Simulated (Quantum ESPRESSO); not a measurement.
**SmS under changes of volume**

One of the cells (25.412 Å³/atom); the others are scaled copies at fixed shape and fractional positions:

```xyz
2
Lattice="0.0000 2.9400 2.9400 2.9400 0.0000 2.9400 2.9400 2.9400 0.0000" Properties=species:S:1:pos:R:3 pbc="T T T"
Sm    2.9400    2.9400    2.9400
S     0.0000    0.0000    0.0000
```

| Quantity | Value |
| --- | --- |
| Program | Quantum ESPRESSO 7.5 |
| Functional | PBE |
| Potentials or basis | JTH 2.0 PBE |
| Cutoff | 680 eV |
| Density cutoff | 4082 eV |
| k mesh | 8 × 8 × 8 |
| Occupations | fermi-dirac, width 0.05 eV |
| Spin | collinear spin, ferromagnetic start |
| Starting moments | [5.0, 0.0] μB |

```tsv
volume (Å³/atom)	energy over the lowest point (meV/atom)	pressure (GPa)	moment (μB per cell)
23.887	0.71	1.1	5.87
24.396	0.00	-0.3	5.88
24.904	3.11	-1.4	5.89
25.412	9.58	-2.4	5.90
25.920	18.97	-3.3	5.92
26.429	?	?	?
26.937	45.27	-4.8	5.94
```

Problem. What does the run at 26.429 Å³/atom give?

Solution. Energy over the lowest point 30.97 meV/atom; pressure -4.1 GPa; moment 5.93 μB per cell.

Worked out: A Birch-Murnaghan fit of order 3 (a polynomial in V^(-2/3)) to the other rows has its minimum at 24.23 Å³/atom with B0 = V·E''(V) = 60 GPa and B' = 5.1. It gives 31.00 meV/atom at 26.429 Å³/atom, against the run's 30.97, and -dE/dV = -4.2 GPa, against -4.1. A straight line through the other rows of the moment, of slope 0.0236 μB per Å³/atom, gives 5.93 μB, against the run's 5.93.

Energies are extrapolated to zero smearing.

Caveats: the magnetic or orbital state may not be the lowest; without U or exact exchange the f levels are misplaced, which can close gaps and shift moments and volumes.

Run times: 7 timed runs behind this (PBE single point; inputs of 2 atoms) took 95 s to 1.7 min of wall time each (median 1.7 min), on one thread of AMD EPYC 7B13 (Zen 3). Launch command: `OMP_NUM_THREADS=1 pw.x -in pw.in > pw.out`. The hosts were shared with other jobs, which can slow a run.
